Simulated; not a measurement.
Sr: the effect of target pressure

Crystal: Sr.

```xyz
1
Lattice="0.0000 3.0423 3.0423 3.0423 0.0000 3.0423 3.0423 3.0423 0.0000" Properties=species:S:1:pos:R:3 pbc="T T T"
Sr    0.0000    0.0000    0.0000
```

Alike in all runs:

| Property | Result |
| --- | --- |
| Program | unnamed code |
| Task | relaxation of cell and atoms |
| Functional | PBEsol |
| Potentials or basis | all-electron LAPW, scalar-relativistic |
| Basis error allowed | 0.001 eV/atom |
| k mesh | 8 × 8 × 8 |
| Occupations | fermi-dirac, width 0.05 eV |
| Spin | no spin polarisation |

Each run relaxes the cell or the atoms first.

Question: One run gave: relaxed volume 40.04 Å³/atom. Which target pressure did it use?
A. 20 GPa
B. 5 GPa
C. 0 GPa
D. 10 GPa
E. 30 GPa

Answer: B.

```csv
target pressure,relaxed volume (Å³/atom)
0 GPa,51.86
5 GPa,40.04
10 GPa,33.99
20 GPa,27.43
30 GPa,23.40
```

Caveats: the volume moved by over 15 % (some runs).

Run times: 5 timed runs behind this (PBEsol cell relaxation) took 4.3 to 8.8 s of wall time each (median 6 s), on one thread of Arm Neoverse V2. The hosts were shared, so the times are rough. The program was a development build.
